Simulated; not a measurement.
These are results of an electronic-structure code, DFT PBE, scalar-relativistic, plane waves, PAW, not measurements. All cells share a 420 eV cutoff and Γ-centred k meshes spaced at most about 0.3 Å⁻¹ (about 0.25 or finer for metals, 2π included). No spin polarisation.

Temperature and zero-point effects are left out.

Compare these two cells of SnO2, each relaxed at this level.

A.

```
Sn O
1.0
     4.82719    0.00000    0.00000
     0.00000    4.82719    0.00000
     0.00000    0.00000    3.23815
Sn O
2 4
Direct
  0.50000 0.50000 0.50000
  0.00000 0.00000 0.00000
  0.19342 0.80658 0.50000
  0.80658 0.19342 0.50000
  0.30658 0.30658 0.00000
  0.69342 0.69342 0.00000
```

B.

```
Sn O
1.0
     0.00000    2.57161    2.57161
     2.57161    0.00000    2.57161
     2.57161    2.57161    0.00000
Sn O
1 2
Direct
  0.50000 0.50000 0.50000
  0.75000 0.75000 0.75000
  0.25000 0.25000 0.25000
```

Task: Which form is favoured at zero pressure, and by what margin per atom?

Result: A is lower, by 252 meV/atom. A has the rutile type, space group P4_2/mnm (No. 136), 12.6 Å³/atom and a gap of 0.68 eV on its mesh; B has the fluorite type, space group Fm-3m (No. 225), 11.3 Å³/atom and no gap. Counting O atoms around Sn (those within 1.25 times the shortest such distance or 1.15 times the sum of covalent radii), A has Sn 6 and B has Sn 8. The lower one is the more open, so pressure narrows the difference. Origin: A, reached from a measured cell (COD), among other starts; B, invented, matching a Materials Project cell. Checks on B: no imaginary mode at Γ (other wave vectors untested).

Kohn–Sham gaps at this level usually fall short of measured ones. The zero gap of Fm-3m may come from the functional, which often closes small gaps.
